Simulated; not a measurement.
## NaBS2O8 — ²³Na nuclear quadrupole resonance

Cell: a computed structure from the Materials Project (it need not be an observed phase).

```
CELL_PARAMETERS angstrom
5.55283 0.00000 0.00000
0.00000 7.68753 0.00000
-2.52381 0.00000 7.47123
ATOMIC_POSITIONS crystal
Na 0.50000 0.56705 0.75000
Na 0.50000 0.43295 0.25000
B 0.00000 0.95806 0.25000
B 0.00000 0.04194 0.75000
S 0.12977 0.22320 0.49616
S 0.87023 0.22320 0.00384
S 0.87023 0.77680 0.50384
S 0.12977 0.77680 0.99616
O 0.87318 0.28497 0.41759
O 0.12682 0.28497 0.08241
O 0.12682 0.71503 0.58241
O 0.87318 0.71503 0.91759
O 0.17879 0.06088 0.39404
O 0.82121 0.06088 0.10596
O 0.82121 0.93912 0.60596
O 0.17879 0.93912 0.89404
O 0.17359 0.15378 0.68772
O 0.82641 0.15378 0.81228
O 0.82641 0.84622 0.31228
O 0.17359 0.84622 0.18772
O 0.33490 0.34345 0.51070
O 0.66510 0.34345 0.98930
O 0.66510 0.65655 0.48930
O 0.33490 0.65655 0.01070
```

Atoms are numbered from 1 in the order listed; like atoms form one site, named after its first atom.

The numbers come from a DFT calculation (PBE, plane waves and PAW, scalar-relativistic, 420 eV cutoff, Γ-centred 5×3×4 k-points, Fermi–Dirac smearing 0.02 eV).

²³Na: I = 3/2, Q = 104.0 mb (year-2017 value). Static lattice, zero field.

**Question.** At which frequencies do the ²³Na NQR lines lie?

**Answer.** For I = 3/2 there is one line, ν = (|C_Q|/2)(1 + η²/3)^½.

```json
{"site": "Na", "atoms": "1, 2", "V_zz (10²¹ V/m²)": "-0.69", "C_Q (MHz)": "-1.73", "η": "0.15", "line frequencies (MHz)": "0.867"}
```

The largest force is 0.3 eV/Å, so the atoms aren't at the calculated equilibrium and relaxing them would move these values.

Hardware: 1 thread of Intel Xeon Platinum 8375C CPU @ 2.90GHz (Ice Lake) (x86_64; 2 cores open to the job, memory cap 2.5 GiB, no GPU), a shared host with a load of 0.7 a core. Wall time 47 s, CPU time 47 s, peak memory 0.91 GiB.
